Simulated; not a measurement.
# CdO2: band structure with PBEsol

CdO2:

```xyz
6
Lattice="2.7147 -5.9523 0.0000 2.7147 5.9523 0.0000 -2.4432 0.0000 2.7149" Properties=species:S:1:pos:R:3 pbc="T T T"
Cd    0.2572    4.2058    2.5493
Cd    0.2572   -4.2058    2.5493
O     1.4690    2.8399    1.1497
O     1.4690   -2.8399    1.1497
O     1.6136    0.0000    2.2391
O    -1.2869    0.0000    1.7112
```

The cell comes from a database or a generator and needn't be the stable form of this composition.

- Program: an electronic-structure code
- Task: band structure
- Functional: PBEsol
- Potentials or basis: built-in PAW
- Cutoff: 420 eV (not typed: the program's choice for these potentials)
- k mesh: 7 × 7 × 10
- Occupations: fermi-dirac, width 0.05 eV
- Spin: spin-orbit coupling, no magnetisation
- Path: [["X", "G", "Y"], ["L", "G", "Z"], ["N", "G", "M"], ["R", "G"]]
- Points for each segment of the path: 14

| Item | Value |
| --- | --- |
| Pressure | -8.8 GPa |
| Largest force | 1.920 eV/Å |
| Band gap on the k mesh | none (metal or under the smearing width) |

Forces in eV/Å, atoms in the order of the input:
```
Cd  -0.025 -0.295  0.002
Cd  -0.025  0.295  0.002
O    0.009  0.090 -0.273
O    0.009 -0.090 -0.273
O    0.184  0.000  1.911
O   -0.151  0.000 -1.370
```

Stress tensor (GPa, compression positive):
```
 -6.38   0.00  -1.61
  0.00  -7.20   0.00
 -1.61   0.00 -12.70
```

Levels at the corners of the path, in eV from the Fermi level:
```
point  band 61  band 62  band 63  band 64  band 65  band 66  band 67  band 68
    X    -0.64    -0.64    -0.39    -0.39    -0.21    -0.21     0.05     0.05
    Γ    -0.09    -0.09     0.05     0.05     0.13     0.13     0.34     0.34
    Y    -0.82    -0.82    -0.44    -0.44     0.00     0.00     0.04     0.04
    L     0.21     0.21     0.25     0.25     0.35     0.35     0.50     0.50
    Γ    -0.09    -0.09     0.05     0.05     0.13     0.13     0.34     0.34
    Z    -0.82    -0.82    -0.44    -0.44     0.00     0.00     0.04     0.04
    N     0.13     0.13     0.29     0.29     0.38     0.38     0.50     0.50
    Γ    -0.09    -0.09     0.05     0.05     0.13     0.13     0.34     0.34
    M    -0.18    -0.18    -0.10    -0.10     0.17     0.17     0.31     0.31
    R    -0.64    -0.64    -0.39    -0.39    -0.21    -0.21     0.05     0.05
    Γ    -0.09    -0.09     0.05     0.05     0.13     0.13     0.34     0.34
```

It took 2.6 min on 2 threads of Intel(R) Xeon(R) Platinum 8488C (Sapphire Rapids), with other jobs on the host, peak memory 1.6 GiB.

Caveat: the pressure holds a Pulay correction of +0.6 GPa for the finite cutoff; the PAW data sets come from PBE, with cores solved anew for the run's functional, which leaves a small shift of forces and pressure; forces of over 1 eV/Å show positions far from the minimum, so gaps and moduli don't describe the material at rest.
